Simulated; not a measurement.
Input and command of a calculation (plane waves; scalar-relativistic PAW potentials unless the input names others):

```yaml
crystal:
  lattice:
    - [3.3886996229, 0.0, 0.0]
    - [0.0, 3.3886996229, 0.0]
    - [0.0, 0.0, 5.3388325407]
  atoms:
    - { symbol: Ti, position: [0.0, 0.0, 0.0] }
    - { symbol: Ti, position: [0.5, 0.5, 0.5] }
    - { symbol: O, position: [0.0, 0.5, 0.3430728564] }
    - { symbol: O, position: [0.0, 0.5, 0.8430728564] }
    - { symbol: O, position: [0.5, 0.0, 0.6569271436] }
    - { symbol: O, position: [0.5, 0.0, 0.1569271436] }
basis:
  ecutwfc: "120 eV"
kpoints:
  mp_grid: { grid: [8, 8, 4] }
hamiltonian:
  xc: pbe
scf:
  occupations: { method: gaussian, width: 0.02 }
  max_iter: 75
output:
  forces: true
  eigenvalues: true
  stress: true
```

```bash
dft run input.yaml --threads 2 --pin off --max-ram 5120MiB --backend cpu --events-out ev --progress --plain --runs-dir out
```

Abridged log:
```
Pseudopotentials: kind: paw
Pseudopotential: Ti, paw, valence charge 12, recommended cutoff 420 eV (normal)
Pseudopotential: O, paw, valence charge 6, recommended cutoff 420 eV (normal)
Functional definition: PBE
Crystal: 6 atoms, lattice volume = 61.307 Å³
Basis set: ecut = 120 eV, 181 PW (Γ), exchange–correlation on 30×30×40 points (8 copies of the dense FFT grid, shifted against one another)
Bands: 30, of which v1, the nominal top of the filled ones, is band 24 counted from 1 (23 counted from 0)
Symmetry: 16 space group operations
Space group: P42/nmc (ITA 137), of the structure as read, at distance tolerance 3.9e-5 Å
k-points: 45 of 256
Initial density: superposition of atomic densities (neutral atoms: chi_scale 0, normalization atom), corrected by the library's trained network
Initial wavefunctions: pseudopotential atomic-orbital guess
Functional: x = pbe(κ = 0.804, μ = 0.21951497), c = pbe(β = 0.06672455)
SCF iter   1: F=—  HF=-7085.311033 eV  |F-HF|=—  |Δ(HF+E_count)|=         —  Δρ=5.26e-1  dr2=8.64e1  ethr=1.77e-3  ⟨swp⟩=5.3  Hψ=5605  notcnv=0
SCF iter   2: F=—  HF=-7036.938327 eV  |F-HF|=—  |Δ(HF+E_count)|=    4.84e1  Δρ=1.94e-1  dr2=9.57e0  ethr=1.77e-3  ⟨swp⟩=3.9  Hψ=3964  notcnv=0  defer=77
SCF iter   3: F=—  HF=-7031.482872 eV  |F-HF|=—  |Δ(HF+E_count)|=    5.46e0  Δρ=5.73e-2  dr2=2.00e0  ethr=1.77e-3  ⟨swp⟩=3.4  Hψ=3280  notcnv=0  defer=78
SCF iter   4: F=—  HF=-7030.958585 eV  |F-HF|=—  |Δ(HF+E_count)|=   5.24e-1  Δρ=1.75e-2  dr2=8.86e-2  ethr=1.77e-3  ⟨swp⟩=2.4  Hψ=2204  notcnv=0  defer=78
SCF iter   5: F=—  HF=-7030.949924 eV  |F-HF|=—  |Δ(HF+E_count)|=   8.66e-3  Δρ=3.29e-3  dr2=7.32e-3  ethr=1.85e-4  ⟨swp⟩=1.7  Hψ=1705  notcnv=0  defer=77
SCF iter   6: F=—  HF=-7030.947739 eV  |F-HF|=—  |Δ(HF+E_count)|=   2.18e-3  Δρ=3.44e-4  dr2=8.97e-5  ethr=1.53e-5  ⟨swp⟩=2.2  Hψ=2026  notcnv=0  defer=32
automatic band count: iteration 6 solves 29 bands in place of 30: the levels show a gap, and the empty bands left out lie too high to hold charge; the band table lists the bands solved (type scf.n_extra_bands for more)
SCF iter   7: F=—  HF=-7030.940310 eV  |F-HF|=—  |Δ(HF+E_count)|=   7.43e-3  Δρ=9.70e-5  dr2=6.81e-6  ethr=1.87e-7  ⟨swp⟩=2.1  Hψ=1976  notcnv=0  defer=32
SCF iter   8: F=-7030.940308 eV  HF=-7030.940308 eV  |F-HF|=9.36e-10  |Δ(HF+E_count)|=   1.11e-6  Δρ=5.14e-6  dr2=9.48e-9  ethr=2.08e-10  ⟨swp⟩=7.6  Hψ=6166  notcnv=0
SCF 1 converged in 8 iterations: F = -7030.940308 eV  dr2 = 9.48e-9
SCF converged after 8 iterations
Free energy (F): -7030.940308 eV
Harris-Foulkes:  -7030.940308 eV  (|F-HF|=9.36e-10)
Internal energy: -7030.940308 eV  (E = F + TS)
E sigma→0 (E₀):  -7030.940308 eV
Fermi energy:    13.152088 eV
--- Forces (eV/Å), atoms counted from 1 ---
  atom   1  Ti     0.00000000     0.00000000     0.00000000
  atom   2  Ti     0.00000000     0.00000000     0.00000000
  atom   3  O      0.00000000     0.00000000     0.97091534
  atom   4  O      0.00000000     0.00000000     0.97091534
  atom   5  O      0.00000000     0.00000000    -0.97091534
  atom   6  O      0.00000000     0.00000000    -0.97091534
--- Stress (GPa, compression-positive) ---
       15.640343       0.000000       0.000000
        0.000000      15.640343       0.000000
        0.000000       0.000000     -21.624972
  P = ⅓ Tr σ = 3.2186 GPa (32.186 kbar)
```

Task: Find the fault.

Result: The fault is a cutoff far too low (basis.ecutwfc: 420 → "120 eV", the first being the value of the sound run). Setting it back cures it. The log, from which this was withheld above, says: «Warning: basis.ecutwfc = 120 eV is below the records' recommended 420 eV, and the density's cutoff is lower with it unless basis.ecutrho_ratio is high enough to keep the records' density cutoff: compare with a run at a higher cutoff» The run converged all the same, with an energy at zero smearing 41.0 eV/atom above the reference's, pressure 3.22 GPa, largest force 0.971 eV/Å, gap on the mesh 0.84 eV, so convergence alone doesn't show that an input is right. A reference run on usual settings, whose relaxation ended at this geometry, converged, and the end of its own relaxation has pressure 0.02 GPa, largest force 0.000 eV/Å, gap on the mesh 2.57 eV.

It took 0.96 s on 2 threads of Intel(R) Xeon(R) Platinum 8488C (Sapphire Rapids), on a shared host, peak memory 0.35 GiB.